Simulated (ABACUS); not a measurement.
# ErAs (Fm-3m) in ABACUS: further runs

The runs below take ErAs through single point, with PBE.

Everything below comes from runs of ABACUS 3.10.1. Logs are shortened: lines on timing, memory, paths and dates and some standing lists are left out, and cuts for length are marked.

**1. The crystal as given**

The structure is cubic, space group Fm-3m (No. 225). Conventional cell: a = 5.732 Å, b = 5.732 Å, c = 5.732 Å, α = 90.00°, β = 90.00°, γ = 90.00°. Around Er (site symmetry m-3m) lie 6 As at 2.87 Å. As (site symmetry m-3m) is surrounded by 6 Er at 2.87 Å.

**2. Single point, PBE, collinear spin, ferromagnetic start**

Input file INPUT:

```
INPUT_PARAMETERS
suffix              ErAs
calculation         scf
basis_type          lcao
pseudo_dir          ./
orbital_dir         ./
symmetry            1
dft_functional      pbe
ecutwfc             100
pseudo_rcut         10
nspin               2
nbands              17
ks_solver           genelpa
smearing_method     fd
smearing_sigma      0.00367493
scf_thr             1e-07
scf_nmax            100
mixing_type         broyden
mixing_beta         0.4
cal_force           1
cal_stress          1
out_mul             1
out_chg             1
out_pot             2
out_elf             1
```

Input file STRU:

```
ATOMIC_SPECIES
Er 167.2590 Er.upf
As 74.9216 As.upf

NUMERICAL_ORBITAL
Er_confined-atom_8au_3s2p2d1f.orb
As_confined-atom_7au_2s2p2d.orb

LATTICE_CONSTANT
1.8897261246

LATTICE_VECTORS
0.0000000000 2.8660000000 2.8660000000
2.8660000000 0.0000000000 2.8660000000
2.8660000000 2.8660000000 0.0000000000

ATOMIC_POSITIONS
Direct

Er
0.0
1
0.0000000000 0.0000000000 0.0000000000 1 1 1 mag 0

As
0.0
1
0.5000000000 0.5000000000 0.5000000000 1 1 1 mag 0
```

Input file KPT:

```
K_POINTS
0
Gamma
8 8 8 0 0 0
```

Potentials or basis: PseudoDojo NC SR 0.4.1 PBE standard, lanthanides 3+ (f in core), DZP LCAO (the cutoffs set its grid).

Command:

```bash
> OMP_NUM_THREADS=1 mpirun -np 4 abacus > log
```

running log:

```text
ABACUS v3.10.1

               Atomic-orbital Based Ab-initio Computation at UStc

 ------------------------------------------------------------------------------------

 READING GENERAL INFORMATION
                           global_out_dir = OUT.ErAs/
                           global_in_card = INPUT
                               pseudo_dir = ./
                              orbital_dir = ./
                                    DSIZE = 4
                                    GSIZE = 1

 READING UNITCELL INFORMATION
                                    ntype = 2
                  lattice constant (Bohr) = 1.88973
              lattice constant (Angstrom) = 1

 READING ATOM TYPE 1
                               atom label = Er
                      L=0, number of zeta = 3
                      L=1, number of zeta = 2
                      L=2, number of zeta = 2
                      L=3, number of zeta = 1
             number of atom for this type = 1
               magnetization of element 1 = 0

 READING ATOM TYPE 2
                               atom label = As
                      L=0, number of zeta = 2
                      L=1, number of zeta = 2
                      L=2, number of zeta = 2
             number of atom for this type = 1
               magnetization of element 2 = 0
          Autoset magnetism for this atom = 1
          Autoset magnetism for this atom = 1

                        TOTAL ATOM NUMBER = 2
DIRECT COORDINATES
    atom                   x                   y                   z     mag                  vx                  vy                  vz
taud_Er1            0.0000000000        0.0000000000        0.0000000000  1.0000        0.0000000000        0.0000000000        0.0000000000
taud_As1            0.5000000000        0.5000000000        0.5000000000  1.0000        0.0000000000        0.0000000000        0.0000000000

                          Volume (Bohr^3) = 317.728
                             Volume (A^3) = 47.0823

 Lattice vectors: (Cartesian coordinate: in unit of a_0)
                   +0              +2.866              +2.866
               +2.866                  +0              +2.866
               +2.866              +2.866                  +0
 Reciprocal vectors: (Cartesian coordinate: in unit of 2 pi/a_0)
            -0.174459           +0.174459           +0.174459
            +0.174459           -0.174459           +0.174459
            +0.174459           +0.174459           -0.174459
 The esolver type has been set to : ksdft_lcao

                PAO radial cut off (Bohr) = 10

 Read in pseudopotential file is Er.upf
                     pseudopotential type = NC
          exchange-correlation functional = PBE
                 nonlocal core correction = 1
                        valence electrons = 11
                                     lmax = 3
                           number of zeta = 4
                     number of projectors = 7
                           L of projector = 0
                           L of projector = 0
                           L of projector = 1
                           L of projector = 1
                           L of projector = 2
                           L of projector = 2
                           L of projector = 3
                PAO radial cut off (Bohr) = 10

 Read in pseudopotential file is As.upf
                     pseudopotential type = NC
          exchange-correlation functional = PBE
                 nonlocal core correction = 1
                        valence electrons = 15
                                     lmax = 2
                           number of zeta = 3
                     number of projectors = 6
                           L of projector = 0
                           L of projector = 0
                           L of projector = 1
                           L of projector = 1
                           L of projector = 2
                           L of projector = 2
     initial pseudo atomic orbital number = 19
 The readin total magnetization is 2

 SETUP THE ELECTRONS NUMBER
            electron number of element Er = 11
      total electron number of element Er = 11
            electron number of element As = 15
      total electron number of element As = 15
            AUTOSET number of electrons:  = 26
                           occupied bands = 13
                                   NLOCAL = 44
                                   NBANDS = 17
                                   NBANDS = 17
                                   NLOCAL = 44

[... 68 lines left out ...]
 SETUP K-POINTS
                                    nspin = 2
                   Input type of k points = Monkhorst-Pack(Gamma)
                                   nkstot = 512
                       right hand lattice = 1
(for reciprocal lattice: )
                             BRAVAIS TYPE = 2
                     BRAVAIS LATTICE NAME = 02. Cubic I (body-centered)
                                    ibrav = 2
                       right hand lattice = 1
(for k-lattice: )
                             BRAVAIS TYPE = 2
                     BRAVAIS LATTICE NAME = 02. Cubic I (body-centered)
                                    ibrav = 2
                       right hand lattice = 1
                        ROTATION MATRICES = 48
                               nkstot_ibz = 29
K-POINTS REDUCTION ACCORDING TO SYMMETRY
     IBZ    DIRECT_X    DIRECT_Y    DIRECT_Z  WEIGHT  ibz2bz
       1  0.00000000  0.00000000  0.00000000  0.0020       0
       2  0.12500000  0.12500000  0.12500000  0.0156       1
       3  0.25000000  0.25000000  0.25000000  0.0156       2
       4  0.37500000  0.37500000  0.37500000  0.0156       3
       5  0.50000000  0.50000000  0.50000000  0.0078       4
       6  0.12500000  0.12500000  0.00000000  0.0117       9
[... 21 lines left out ...]
      28 -0.12500000  0.50000000  0.37500000  0.0234     101
      29  0.50000000  0.25000000 -0.25000000  0.0117     166

                               nkstot now = 29
[... K-POINTS DIRECT COORDINATES: 29 rows ...]

           k-point number in this process = 29
       minimum distributed K point number = 29
[... stars of the k points ...]
                             nks(nspin=2) = 58
                          nkstot(nspin=2) = 58

[... K-POINTS CARTESIAN COORDINATES: 58 rows ...]

[... K-POINTS DIRECT COORDINATES: 58 rows ...]

 SETUP PLANE WAVES FOR WAVE FUNCTIONS
     energy cutoff for wavefunc (unit:Ry) = 100
              fft grid for wave functions = [ 50, 50, 50 ]
                    number of plane waves = 6735
                         number of sticks = 475

 PARALLEL PW FOR WAVE FUNCTIONS
     PROC   COLUMNS(POT)             PW
        1            118           1684
        2            119           1683
        3            119           1684
        4            119           1684
 --------------- sum -------------------
        4            475           6735

 SET NONLOCAL PSEUDOPOTENTIAL PROJECTORS
 SET NONLOCAL PSEUDOPOTENTIAL PROJECTORS
 max number of nonlocal projetors among all species is 7

 -------------------------------------------
 SELF-CONSISTENT
 -------------------------------------------

 SETUP SEARCHING RADIUS FOR PROGRAM TO SEARCH ADJACENT ATOMS
                  longest orb rcut (Bohr) = 8
   longest nonlocal projector rcut (Bohr) = 2.54
                     search radius (Bohr) = 21.1
              searching radius is (Bohr)) = 21.1
         searching radius unit is (Bohr)) = 1.89
                         PeriodicBoundary = 1
                        Radius(unit:lat0) = 11.2
                                   glayer = [ 5, 5, 5 ]
                             glayer_minus = [ 4, 4, 4 ]

Find the coordinate range of the input atom(unit:lat0).
                                  min_tau = [ -22.9, -22.9, -22.9 ]
                                  max_tau = [ 25.8, 25.8, 25.8 ]
                                BoxNumber = [ 9, 9, 9 ]

 SETUP EXTENDED REAL SPACE GRID FOR GRID INTEGRATION
                          real space grid = [ 50, 50, 50 ]
                 big cell numbers in grid = [ 10, 10, 10 ]
             meshcell numbers in big cell = [ 5, 5, 5 ]
                        extended fft grid = [ 13, 13, 13 ]
                dimension of extened grid = [ 37, 37, 37 ]
                            UnitCellTotal = 125
              Atom number in sub-FFT-grid = 2
    Local orbitals number in sub-FFT-grid = 44
                                ParaV.nnr = 30258
                                 init_chg = atomic

 LCAO ALGORITHM --------------- ION=   1  ELEC=   1--------------------------------
          total magnetism (Bohr mag/cell) = 0.0236319
       absolute magnetism (Bohr mag/cell) = 0.0317366
                        nelec for spin up = 13.0118
                      nelec for spin down = 12.9882
[... 196 lines left out ...]
 Density error is 6.2928338721e-08
----------------------------------------------------------
     Energy           Rydberg                 eV
----------------------------------------------------------
 E_KohnSham     -302.6433450924      -4117.6739550368
 E_KS(sigma->0) -302.6432674016      -4117.6728979999
 E_Harris       -302.6433467733      -4117.6739779070
 E_band         -24.5360640502       -333.8302775754
 E_one_elec     -127.5876268797      -1735.9187198623
 E_Hartree      75.2867537871        1024.3288354272
 E_xc           -70.6903343384       -961.7913405273
 E_Ewald        -179.6519822798      -2444.2906160007
 E_entropy(-TS) -0.0001553815        -0.0021140737
 E_descf        0.0000000000         0.0000000000
 E_exx          0.0000000000         0.0000000000
 E_Fermi        0.8224461425         11.1899538361
----------------------------------------------------------

 charge density convergence is achieved
 final etot is -4117.673955 eV
 EFERMI = 11.189953836 eV
The vacuum level is 7.5679941273 eV

 STATE ENERGY(eV) AND OCCUPATIONS    NSPIN == 2
SPIN UP :
 1/29 kpoint (Cartesian) = 0.0000 0.0000 0.0000 (1325 pws)
       1       -39.3754     0.00195312
       2       -23.2375     0.00195312
       3       -23.2375     0.00195312
       4       -23.2160     0.00195312
       5       -23.2160     0.00195312
       6       -23.2160     0.00195312
[... 9 lines left out ...]
      16        12.7690    3.76150e-17
[... 82 lines left out ...]
       4       -23.2161      0.0117188
       5       -23.2158      0.0117188
       6       -23.2158      0.0117188
[... 9 lines left out ...]
      16        13.9107    2.73343e-26
      17        13.9107    2.73343e-26

[... levels at 52 further k points ...]

-------------------------------------------------
 Total Magnetism (uB)
-------------------------------------------------
                        Er1         0.0000000920
                        As1        -0.0000001128
-------------------------------------------------

 correction force for each atom along direction 1 is 5.11189e-15
 correction force for each atom along direction 2 is 2.16130e-15
 correction force for each atom along direction 3 is 9.44029e-15
------------------------------------------------------------------------------------------
 TOTAL-FORCE (eV/Angstrom)
------------------------------------------------------------------------------------------
                       Er1         0.0000000000         0.0000000000         0.0000000000
                       As1         0.0000000000         0.0000000000         0.0000000000
------------------------------------------------------------------------------------------

----------------------------------------------------------------
 TOTAL-STRESS (KBAR)
----------------------------------------------------------------
        13.1606981816         0.0000000000        -0.0000000000
         0.0000000000        13.1606981816        -0.0000000000
        -0.0000000000        -0.0000000000        13.1606981816
----------------------------------------------------------------
 TOTAL-PRESSURE: 13.160698 KBAR

 --------------------------------------------
 !FINAL_ETOT_IS -4117.6739550367892662 eV
 --------------------------------------------
```

It took 20 s on 4 MPI ranks of Intel Xeon at 2.60GHz (Ice Lake), shared host; peak memory 0.52 GiB.

Results:

```yaml
Free_energy: -4117.6740 eV
Band_gap_on_the_k_mesh: none (metal or under the smearing width)
Net_moment: 0.00 μB per cell
Absolute_moment: 0.00 μB per cell
Mulliken_charges: Er +0.46; As -0.46 e
```

Caveat: the atomic orbitals were generated for these runs and aren't a published set; Mulliken charges move with the basis; the magnetic or orbital state may not be the lowest; all typed moments are zero, and the program then starts from 1 μB on every atom; spin-orbit coupling is left out, which moves the levels of the heavy elements; the 4f electrons are frozen in the core as for a trivalent ion, so they carry no moment and show no levels; the basis of atomic orbitals isn't converged, which shifts pressures, moduli and gaps. The state reached can hang on the start; a lower one may exist.

**3. Single point, PBE, collinear spin, ferromagnetic start (atoms moved at random, drawn with an rms of 0.05 Å)**

INPUT, as its differences from that of step 2:

```diff
@@ -22,4 +22 @@
 out_mul             1
-out_chg             1
-out_pot             2
-out_elf             1
```

STRU, as its differences from that of step 2:

```diff
@@ -22,3 +22,3 @@
 1
-0.0000000000 0.0000000000 0.0000000000 1 1 1 mag 0
+-0.0097730000 -0.0011990000 -0.0009290000 1 1 1 mag 0
 
@@ -27,2 +27,2 @@
 1
-0.5000000000 0.5000000000 0.5000000000 1 1 1 mag 0
+0.5044880000 0.5039270000 0.4911020000 1 1 1 mag 0
```

KPT is that of step 2.

Potentials or basis: PseudoDojo NC SR 0.4.1 PBE standard, lanthanides 3+ (f in core), DZP LCAO (the cutoffs set its grid).

Command:

```bash
> OMP_NUM_THREADS=1 mpirun -np 4 abacus > log
```

It took 32 s on 4 MPI ranks of Intel Xeon at 2.60GHz (Ice Lake), shared host; peak memory 0.68 GiB.

It converged, with:

```yaml
Free_energy: -4117.6642 eV
Largest_force: 0.331 eV/Å
Band_gap_on_the_k_mesh: none (metal or under the smearing width)
Net_moment: 0.00 μB per cell
Absolute_moment: 0.00 μB per cell
Mulliken_charges: Er +0.46; As -0.46 e
```

Forces in eV/Å, atoms in the order of the input:
```
Er  -0.045  0.100  0.312
As   0.045 -0.100 -0.312
```

Caveat: the atomic orbitals were generated for these runs and aren't a published set; Mulliken charges move with the basis; the magnetic or orbital state may not be the lowest; all typed moments are zero, and the program then starts from 1 μB on every atom; spin-orbit coupling is left out, which moves the levels of the heavy elements; the 4f electrons are frozen in the core as for a trivalent ion, so they carry no moment and show no levels; the basis of atomic orbitals isn't converged, which shifts pressures, moduli and gaps.

**4. Single point, PBE, collinear spin, ferromagnetic start**

INPUT is that of step 3.

Input file STRU:

```
ATOMIC_SPECIES
Er 167.2590 Er.upf
As 74.9216 As.upf

NUMERICAL_ORBITAL
Er_confined-atom_8au_2s1p1d.orb
As_confined-atom_7au_1s1p1d.orb

LATTICE_CONSTANT
1.8897261246

LATTICE_VECTORS
0.0000000000 2.8660000000 2.8660000000
2.8660000000 0.0000000000 2.8660000000
2.8660000000 2.8660000000 0.0000000000

ATOMIC_POSITIONS
Direct

Er
0.0
1
0.0000000000 0.0000000000 0.0000000000 1 1 1 mag 0

As
0.0
1
0.5000000000 0.5000000000 0.5000000000 1 1 1 mag 0
```

KPT is that of step 3.

Potentials or basis: PseudoDojo NC SR 0.4.1 PBE standard, lanthanides 3+ (f in core), SZ LCAO (the cutoffs set its grid).

Command:

```bash
> OMP_NUM_THREADS=1 mpirun -np 4 abacus > log
```

Run time: 7.2 s. Hardware: 4 MPI ranks of Intel Xeon at 2.60GHz (Ice Lake), shared host; peak memory 0.44 GiB.

The run converged, but some of its settings lie outside the range that counts as converged, so its numbers aren't taken as properties of the crystal.

What came out:

```yaml
Free_energy: -4116.8524 eV
Band_gap_on_the_k_mesh: none (metal or under the smearing width)
Net_moment: 0.00 μB per cell
Absolute_moment: 0.00 μB per cell
Mulliken_charges: Er +0.68; As -0.68 e
```

Caveat: the atomic orbitals were generated for these runs and aren't a published set; Mulliken charges move with the basis; the magnetic or orbital state may not be the lowest; all typed moments are zero, and the program then starts from 1 μB on every atom; spin-orbit coupling is left out, which moves the levels of the heavy elements; the 4f electrons are frozen in the core as for a trivalent ion, so they carry no moment and show no levels; the basis of atomic orbitals isn't converged, which shifts pressures, moduli and gaps.
